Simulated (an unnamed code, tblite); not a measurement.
## A script for InGaAs2 (GFN2-xTB)

These are simulated results from tblite 0.8.0, not measurements. The cell began as a database structure and was relaxed with r2SCAN in plane waves (unnamed code). It may be hypothetical. All runs are without spin polarisation.

It is tetragonal, P-4m2 (No. 115); conventional cell a = 4.156 Å, c = 5.914 Å, 25.54 Å³ an atom. Around In lie 4 As at 2.62 Å; around Ga lie 4 As at 2.48 Å; around As lie 2 Ga at 2.48 Å and 2 In at 2.62 Å.

tblite solves periodic systems at the zone centre alone, so the script builds a cluster of 2×2×2 conventional cells (32 atoms), which folds in a coarse mesh of k points.

run.py reads:

```python
import json
from ase import Atoms
from ase.build import make_supercell
from ase.units import Bohr, GPa, Hartree
from tblite.interface import Calculator

atoms = Atoms(['In', 'Ga', 'As', 'As'],
              cell=[[4.155996, 0.0, 0.0], [0.0, 4.155996, 0.0], [0.0, 0.0, 5.913529]],
              scaled_positions=[[-0.0, 0.0, 0.5], [0.5, 0.5, 0.0], [0.5, 0.0, 0.769928], [0.0, 0.5, 0.230072]],
              pbc=True)
cluster = make_supercell(atoms, [[2, 0, 0], [0, 2, 0], [0, 0, 2]])
calc = Calculator('GFN2-xTB', cluster.numbers, cluster.positions / Bohr, lattice=cluster.cell[:] / Bohr, periodic=cluster.pbc)
calc.set('temperature', 0.02 / Hartree)
calc.set('max-iter', 150)
res = calc.singlepoint()
levels = res.get('orbital-energies') * Hartree
nv = round(res.get('orbital-occupations').sum() / 2)
cells = len(cluster) // len(atoms)
out = {'energy_per_cell': res.get('energy') * Hartree / cells, 'homo': levels[nv - 1], 'lumo': levels[nv],
       'stress': (-res.get('virial') * Hartree / cluster.get_volume() / GPa).tolist(), 'charges': res.get('charges')[:len(atoms)].tolist(), 'electrons': 2 * nv / cells}
json.dump(out, open('results.json', 'w'))
for key, value in out.items():
    print(key, value)
```

Command: `python run.py`.

What it printed:

```
------------------------------------------------------------
  cycle        total energy    energy error   density error
------------------------------------------------------------
      1     -55.72682864229  -5.5906066E+01   2.5059889E-01
      2     -56.79121276375  -1.0643841E+00   1.7222722E-01
      3     -57.35507921089  -5.6386645E-01   1.1807575E-01
      4     -57.39041958199  -3.5340371E-02   6.5678209E-02
      5     -57.38125352283   9.1660592E-03   3.9563278E-02
      6     -57.39066347749  -9.4099547E-03   3.0042848E-02
      7     -57.39236099965  -1.6975222E-03   2.1213238E-02
      8     -57.39350274570  -1.1417461E-03   4.5515404E-03
      9     -57.39352736913  -2.4623421E-05   3.9561311E-03
     10     -57.39351734289   1.0026235E-05   3.2389290E-03
     11     -57.39353336004  -1.6017148E-05   2.3322002E-03
     12     -57.39355374533  -2.0385288E-05   9.4021501E-04
     13     -57.39355330868   4.3664631E-07   3.5326946E-04
     14     -57.39355386996  -5.6127958E-07   3.0478903E-04
     15     -57.39355456607  -6.9611458E-07   1.1132112E-04
     16     -57.39355458767  -2.1597671E-08   9.2709488E-05
     17     -57.39355457715   1.0525881E-08   9.7982986E-05
     18     -57.39355463142  -5.4272775E-08   4.8266744E-05
     19     -57.39355464352  -1.2099811E-08   2.2396645E-05
     20     -57.39355463994   3.5819951E-09   2.2691544E-05
     21     -57.39355464324  -3.3053738E-09   1.6572493E-05
------------------------------------------------------------

energy_per_cell -195.21977133848588
homo -8.614747505947447
lumo -8.386725865884744
stress [[7.863425105746683, 8.980503965664244e-08, 8.371942006553236e-07], [8.980503960866869e-08, 7.863417747488999, -4.347819852689503e-07], [8.371942005256417e-07, -4.3478198537860814e-07, 4.468722207273843]]
charges [0.04575617942100901, -0.05585250757594107, 0.005055253142369209, 0.005054247368954795]
electrons 16.0
```

The cycle table is in hartree for the whole cluster, and the lines after it are in eV (the energy for one cell). The printed stress is in GPa and positive in compression, and the pressure is its mean diagonal.

GFN2-xTB gives a gap of 0.23 eV. On the same cell, plane-wave PBE (unnamed code, 6×6×4 k points and the special points) gives no gap at the points read and r2SCAN a gap of 0.30 eV; on shared hosts these took about 11 and 24 core-seconds on the 4-atom cell. Semilocal gaps usually lie below measured ones. xTB was fitted to molecules, so gaps, charges and pressures of solids can be far off, and the gap also depends on the size of the cluster.

The same script was run on cells scaled at fixed shape and fractional coordinates:

| volume (Å³/atom) | energy (meV/atom) | pressure (GPa, positive in compression) | gap (eV) |
| --- | --- | --- | --- |
| 22.47 | 221.0 | 17.92 | 1.97 |
| 24.00 | 83.9 | 11.24 | 1.50 |
| 25.54 | 0.0 | 6.73 | 0.23 |
| 27.07 | -87.7 | 8.73 | 0.00 |
| 28.60 | -152.5 | 4.98 | 0.00 |

The minimum lies beyond the largest of these volumes.

xTB was fitted mostly to molecules, and a small cluster samples few k points, so gaps, pressures and kinks along a curve can be far from a solid's.

Spin-orbit coupling is left out, which matters wherever the heavy atoms make up the band edges.
